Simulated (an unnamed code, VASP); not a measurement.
Two plane-wave programs on MgZn2O3

Contents of INCAR:

```
  PREC = Accurate
  ENCUT = 520
  EDIFF = 1E-6
  ISMEAR = 0
  SIGMA = 0.02
  LREAL = F
  LASPH = T
  NELM = 100
  ALGO = Fast
  ISIF = 2
  LWAVE = F
  LCHARG = F
  GGA = PE
  NBANDS = 31
```

The input KPOINTS:

```
Automatic mesh
0
Gamma
  12 12 4
```

The input POSCAR:

```
MgZn2O3
1.0
    3.1751913823      0.0000000000      0.0000000000
   -1.5875956911      2.7497963989      0.0000000000
    0.0000000000      0.0000000000      7.3041944669
Mg Zn O
1 2 3
Direct
    0.0000000000      0.0000000000      0.0000000000
    0.3333333333      0.6666666667      0.6285871938
    0.6666666667      0.3333333333      0.3714128062
    0.3333333333      0.6666666667      0.2030088685
    0.6666666667      0.3333333333      0.7969911315
    0.0000000000      0.0000000000      0.5000000000
```

Input for the unnamed code:

```yaml
crystal:
  lattice:
    - [3.1751913823, 0.0, 0.0]
    - [-1.5875956911, 2.7497963989, 0.0]
    - [0.0, 0.0, 7.3041944669]
  atoms:
    - { symbol: Mg, position: [0.0, 0.0, 0.0] }
    - { symbol: Zn, position: [0.3333333333, 0.6666666667, 0.6285871938] }
    - { symbol: Zn, position: [0.6666666667, 0.3333333333, 0.3714128062] }
    - { symbol: O, position: [0.3333333333, 0.6666666667, 0.2030088685] }
    - { symbol: O, position: [0.6666666667, 0.3333333333, 0.7969911315] }
    - { symbol: O, position: [0.0, 0.0, 0.5] }
basis:
  ecutwfc: 420
kpoints:
  mp_grid: { grid: [12, 12, 4] }
hamiltonian:
  xc: pbe
scf:
  occupations: { method: gaussian, width: 0.02 }
output:
  forces: true
  stress: true
  eigenvalues: true
```

Alike in both runs: task single point; functional PBE; k mesh 12 × 12 × 4; occupations gaussian, width 0.02 eV; no spin polarisation.

|  | VASP | unnamed code |
| --- | --- | --- |
| version | VASP 6.6.1 | unnamed code |
| potentials or method | VASP PAW PBE potentials, release 64 (Mg, Zn, O) | scalar-relativistic, plane waves, PAW |
| plane-wave cutoff (eV) | 520 | 420 |
| valence electrons in the cell | 44 | 52 |

VASP gave:

| Property | Result |
| --- | --- |
| gap on the k mesh at the Fermi level (eV) | 0.96 |
| least direct gap on the mesh (eV) | 0.96 |
| pressure (GPa) | -1.0 |
| largest component of the traceless stress (GPa) | 1.47 |
| rms of the force components (eV/Å) | 1.219 |

**Question.** Which values does the unnamed code return?

**Answer.** gap on the k mesh at the Fermi level (eV): 1.00; least direct gap on the mesh (eV): 1.00; pressure (GPa): -1.6; largest component of the traceless stress (GPa): 1.21; rms of the force components (eV/Å): 1.191.

Atom by atom the forces differ by 0.027 eV/Å (rms over components). The two sets of potentials don't hold the same shells in valence.

Caveats: forces of over 1 eV/Å show positions far from the minimum, so gaps and moduli don't describe the material at rest.
